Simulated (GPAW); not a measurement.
The system is TaN.

```
Ta N
1.0
     2.93800    0.00000    0.00000
    -1.46900    2.54438    0.00000
     0.00000    0.00000    2.88300
Ta N
1 1
Direct
  0.00000 0.00000 0.50000
  0.66667 0.33333 0.00000
```

| Item | Value |
| --- | --- |
| Program | GPAW 26.7.0 |
| Task | relaxation of cell and atoms |
| Functional | PBEsol |
| Dispersion | D3 |
| Potentials or basis | PAW data sets generated in the run's folder for this functional |
| Cutoff | 800 eV |
| Basis | pw |
| k mesh | 9 × 9 × 8 |
| Occupations | fermi-dirac, width 0.05 eV |
| Spin | no spin polarisation |

At the start: pressure -9.0 GPa; volume 10.78 Å³/atom.

Problem. How do energy, volume and symmetry change on relaxing?

Solution. Over 5 steps the energy falls by 7.1 meV/atom and the volume is 10.50 Å³/atom (-2.6 %); space group P-6m2 (No. 187, to 0.05 Å).

Step by step:
```
step  energy change (eV)  largest force (eV/Å)  pressure (GPa)  volume (Å³)
   1              0.0000                0.0000           -9.02        21.55
   2             -0.0110                0.0000           -4.58        21.27
   3             -0.0141                0.0000            0.20        20.99
   4             -0.0142                0.0000            0.07        21.00
   5             -0.0142                0.0000           -0.01        21.00
```

Final structure:
```
Ta N
1.0
     2.90856    0.00000    0.00000
    -1.45428    2.51889    0.00000
     0.00000    0.00000    2.86655
Ta N
1 1
Cartesian
  0.0000 0.0000 1.4333
  1.4543 0.8396 0.0000
```

Caveat: the real-space grid changes only in steps as the cell moves; pairwise dispersion overbinds metals, which lowers pressure and volume.

Time and hardware: the PBEsol+D3 cell relaxation behind this (2 atoms in its input) needed 62 s (wall time) on one thread of Arm Neoverse V2. The host was shared with other jobs, which can slow a run.
